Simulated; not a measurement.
This Ba2TiO4 structure is the end of a relaxation. It was relaxed at this level from a Materials Project cell.

Computed with an electronic-structure code, DFT PBE, scalar-relativistic, plane waves, PAW. Cutoff 420 eV, Γ-centred mesh, Gaussian smearing, no spin polarisation.

```
Ba Ti O
1.0
     3.96632    0.00000    0.00000
     0.00000    3.96632    0.00000
     0.00000    0.00000   10.20546
Ba Ti O
2 1 4
Direct
  0.00000 0.00000 0.69255
  0.00000 0.00000 0.30745
  0.50000 0.50000 0.50000
  0.00000 0.50000 0.50000
  0.50000 0.50000 0.69424
  0.50000 0.50000 0.30576
  0.50000 0.00000 0.50000
```

The zero of energy is the elements' standard structures at the same level (O₂ as a molecule); no fitted shifts are applied.

Q: What space group does it have?

A: P4/mmm (No. 123). Conventional cell: a = 3.966 Å, c = 10.205 Å. Ba is surrounded by 8 O at 2.79–2.80 Å and 4 Ti at 3.42 Å; Ti has 6 O at 1.98 Å and 8 Ba at 3.42 Å; O on a site of symmetry mmm is surrounded by 2 Ti at 1.98 Å, 4 Ba at 2.79 Å and 8 O at 2.80 Å; around O on a site of symmetry 4mm lie 1 Ti at 1.98 Å, 4 O at 2.80 Å and 4 Ba at 2.80 Å.

Q: What is its formation energy per atom?

A: −2.884 eV/atom. Whether it is stable depends on the other phases of the system, which aren't compared here.

Q: Is it a metal?

A: No, the gap on the 8×8×4 mesh is 1.99 eV.

The last run used an 8×8×4 mesh (in the run's order of axes) for its 7-atom cell and Gaussian smearing of 0.02 eV. Kohn–Sham gaps at this level usually fall short of measured ones. A structure relaxed within its symmetry needn't be a true minimum.

Wall time of the runs with 7 atoms in the input, where recorded: PBE single point, 19 s on one thread of Intel Xeon Platinum 8259CL (Skylake/Cascade Lake); PBE cell relaxation, 57 s on one thread of Arm Neoverse V1. Launch command: `dft run input.yaml --threads 1 --pin off --max-ram 2560MiB --backend cpu --events-out ev --progress --plain --runs-dir out`. The times give a sense of scale, and aren't a controlled comparison. The hosts were shared with other jobs. The program was a development build.
